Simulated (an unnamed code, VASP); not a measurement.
**One calculation of TaS2, two programs**

INCAR

```
  PREC = Accurate
  ENCUT = 520
  EDIFF = 1E-7
  ISMEAR = -1
  SIGMA = 0.05
  LREAL = False
  LASPH = True
  NELM = 80
  ALGO = Normal
  ISIF = 2
  LWAVE = False
  LCHARG = False
  GGA = PE
  NBANDS = 18
```

The input KPOINTS:

```
regular mesh
0
Gamma
  9 9 9
```

POSCAR

```
TaS2
1.0
    1.6576125910      0.9570230756      6.2859397289
   -1.6576125910      0.9570230756      6.2859397289
    0.0000000000     -1.9140461512      6.2859397289
Ta S
1 2
Direct
    0.1667489900      0.1667489900      0.1667489900
    0.4184459300      0.4184459300      0.4184459300
    0.5818050800      0.5818050800      0.5818050800
```

File input.yaml:

```yaml
crystal:
  lattice:
    - [1.657612591, 0.9570230756, 6.2859397289]
    - [-1.657612591, 0.9570230756, 6.2859397289]
    - [0.0, -1.9140461512, 6.2859397289]
  atoms:
    - { symbol: Ta, position: [0.16674899, 0.16674899, 0.16674899] }
    - { symbol: S, position: [0.41844593, 0.41844593, 0.41844593] }
    - { symbol: S, position: [0.58180508, 0.58180508, 0.58180508] }
hamiltonian:
  xc: pbe
  pseudopotentials: { kind: paw }
kpoints:
  mp_grid: { grid: [9, 9, 9] }
scf:
  occupations: { method: fermi_dirac, width: 0.05 }
output:
  forces: true
  stress: true
  eigenvalues: true
```

Change from the starting cell: volume scaled by 0.98.

Alike in both runs: task single point; functional PBE; k mesh 9 × 9 × 9; occupations fermi-dirac, width 0.05 eV; no spin polarisation.

|  | VASP | unnamed code |
| --- | --- | --- |
| version | VASP 6.6.1 | unnamed code |
| potentials or method | VASP PAW PBE potentials, release 64 (Ta_pv, S) | unnamed-code PAW |
| plane-wave cutoff (eV) | 520 | 420 |
| valence electrons in the cell | 23 | 25 |

|  | VASP | unnamed code | unnamed code less VASP |
| --- | --- | --- | --- |
| gap on the k mesh at the Fermi level (eV) | none | none | - |
| pressure (GPa) | 4.1 | 4.1 | +0.01 |
| largest component of the traceless stress (GPa) | 1.19 | 1.18 | -0.012 |
| rms of the force components (eV/Å) | 0.239 | 0.236 | -0.0022 |

Atom by atom the forces differ by 0.002 eV/Å (rms over components). A gap of «none» marks a metal or a gap that the smearing closes. With one functional, cell and mesh, what is left measures potentials, basis and numerics. The two sets of potentials don't hold the same shells in valence.

The runs have no spin-orbit coupling, so splittings on Ta are missing.

Time and hardware:

|  | VASP | unnamed code |
| --- | --- | --- |
| wall time | not given | 1.9 s |
| run on | 1 core | 2 threads |
| processor | AMD EPYC 9R45 (Zen 5) | Intel Xeon 6975P-C (Granite Rapids) |
| launch command | `mpirun -np 1 vasp_std > vasp.out` | `dft run input.yaml --threads 2 --pin off --max-ram 5120MiB --backend cpu --events-out ev --progress --plain --runs-dir out` |

Each run was timed once on a shared host, so it is rough. A time includes anything else that the run computed. The unnamed code was a development build.
